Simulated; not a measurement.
# Band structure of RbH

```
Rb H
1.0
     0.00000    3.01850    3.01850
     3.01850    0.00000    3.01850
     3.01850    3.01850    0.00000
Rb H
1 1
Cartesian
  0.0000 0.0000 0.0000
  3.0185 3.0185 3.0185
```

Atom numbers follow the list: Rb1, H2.

The cell is COD entry 9008709, as deposited and not checked against the literature; nothing was relaxed.

The calculation used an electronic-structure code, DFT, PBEsol, all-electron LAPW, scalar-relativistic.

Settings: a Γ-centred 9×9×9 k mesh, Fermi–Dirac smearing of 0.01 eV, basis error target 1 meV/atom, no spin polarisation.

Points in fractions of the reciprocal vectors of this cell: Γ (0, 0, 0), X (0.5, 0, 0.5), U (0.625, 0.25, 0.625), K (0.375, 0.375, 0.75), L (0.5, 0.5, 0.5), W (0.5, 0.25, 0.75). The path joins them by straight lines in the order Γ–X–U–K–Γ–L–W–X; legs that retrace an earlier one aren't tabulated. Energies are in eV from the top of the valence band.

(1) Metal or insulator at this level of theory?

(2) Tabulate bands 8 to 12, counted from the lowest band of the run, along the path.

## Answers

(1) An insulator or semiconductor: gap 2.73 eV, direct at L (0.5, 0.5, 0.5).

(2) 
| k (1/Å) | point | band 8 | band 9 | band 10 | band 11 | band 12 |
| --- | --- | --- | --- | --- | --- | --- |
| 0.00 | Γ | -10.02 | -10.02 | -1.92 | 6.66 | 6.75 |
| 0.15 |  | -10.03 | -10.03 | -1.82 | 6.44 | 6.53 |
| 0.30 |  | -10.05 | -10.05 | -1.55 | 5.78 | 6.04 |
| 0.45 |  | -10.08 | -10.08 | -1.21 | 5.10 | 5.51 |
| 0.59 |  | -10.12 | -10.12 | -0.91 | 4.72 | 5.05 |
| 0.74 |  | -10.15 | -10.15 | -0.76 | 4.70 | 4.76 |
| 0.89 |  | -10.17 | -10.17 | -0.74 | 4.49 | 5.05 |
| 1.04 | X | -10.18 | -10.18 | -0.74 | 4.41 | 5.23 |
| 1.09 |  | -10.18 | -10.18 | -0.73 | 4.42 | 5.22 |
| 1.15 |  | -10.19 | -10.18 | -0.71 | 4.43 | 5.20 |
| 1.20 |  | -10.21 | -10.17 | -0.67 | 4.43 | 5.17 |
| 1.25 |  | -10.23 | -10.17 | -0.62 | 4.43 | 5.13 |
| 1.30 |  | -10.25 | -10.16 | -0.57 | 4.40 | 5.09 |
| 1.36 |  | -10.27 | -10.15 | -0.50 | 4.35 | 5.04 |
| 1.41 | U | -10.30 | -10.14 | -0.43 | 4.26 | 4.99 |
| 1.50 |  | -10.30 | -10.15 | -0.40 | 4.23 | 4.96 |
| 1.59 |  | -10.30 | -10.15 | -0.37 | 4.23 | 4.92 |
| 1.68 |  | -10.29 | -10.16 | -0.35 | 4.25 | 4.90 |
| 1.77 |  | -10.29 | -10.16 | -0.35 | 4.25 | 4.90 |
| 1.86 |  | -10.30 | -10.15 | -0.37 | 4.23 | 4.92 |
| 1.96 |  | -10.30 | -10.15 | -0.40 | 4.23 | 4.96 |
| 2.05 | K | -10.30 | -10.14 | -0.43 | 4.26 | 4.99 |
| 2.20 |  | -10.31 | -10.11 | -0.28 | 3.92 | 4.89 |
| 2.36 |  | -10.24 | -10.08 | -0.32 | 3.80 | 4.91 |
| 2.52 |  | -10.16 | -10.06 | -0.61 | 4.10 | 5.08 |
| 2.68 |  | -10.10 | -10.04 | -1.06 | 4.75 | 5.44 |
| 2.83 |  | -10.05 | -10.03 | -1.49 | 5.58 | 5.94 |
| 2.99 |  | -10.03 | -10.02 | -1.80 | 6.35 | 6.48 |
| 3.15 | Γ | -10.02 | -10.02 | -1.92 | 6.66 | 6.75 |
| 3.28 |  | -10.02 | -10.02 | -1.84 | 6.39 | 6.70 |
| 3.41 |  | -10.03 | -10.03 | -1.62 | 5.68 | 6.69 |
| 3.54 |  | -10.04 | -10.04 | -1.30 | 4.86 | 6.77 |
| 3.67 |  | -10.05 | -10.05 | -0.90 | 4.09 | 6.58 |
| 3.79 |  | -10.06 | -10.06 | -0.48 | 3.41 | 6.36 |
| 3.92 |  | -10.07 | -10.07 | -0.14 | 2.92 | 6.20 |
| 4.05 | L | -10.07 | -10.07 | 0.00 | 2.73 | 6.15 |
| 4.16 |  | -10.09 | -10.08 | -0.02 | 2.80 | 6.01 |
| 4.26 |  | -10.12 | -10.09 | -0.08 | 3.00 | 5.71 |
| 4.37 |  | -10.17 | -10.10 | -0.16 | 3.31 | 5.40 |
| 4.47 |  | -10.23 | -10.13 | -0.25 | 3.70 | 5.13 |
| 4.58 |  | -10.27 | -10.16 | -0.33 | 4.14 | 4.93 |
| 4.68 |  | -10.31 | -10.19 | -0.38 | 4.56 | 4.81 |
| 4.79 | W | -10.32 | -10.20 | -0.40 | 4.77 | 4.77 |
| 4.86 |  | -10.29 | -10.20 | -0.42 | 4.68 | 4.86 |
| 4.94 |  | -10.26 | -10.20 | -0.47 | 4.60 | 4.95 |
| 5.01 |  | -10.23 | -10.19 | -0.54 | 4.54 | 5.04 |
| 5.08 |  | -10.21 | -10.19 | -0.62 | 4.48 | 5.12 |
| 5.16 |  | -10.19 | -10.18 | -0.68 | 4.45 | 5.18 |
| 5.23 |  | -10.18 | -10.18 | -0.73 | 4.42 | 5.22 |
| 5.31 | X | -10.18 | -10.18 | -0.74 | 4.41 | 5.23 |

Run time: the run behind this (2 atoms in its input) took 4.5 s on one thread of Arm Neoverse V1, with a peak memory of 0.22 GiB. Command: `dft run input.yaml --threads 1 --pin off --max-ram 3072MiB --backend cpu --events-out ev --progress --plain --runs-dir out`. The host was shared, and the program was a development build.
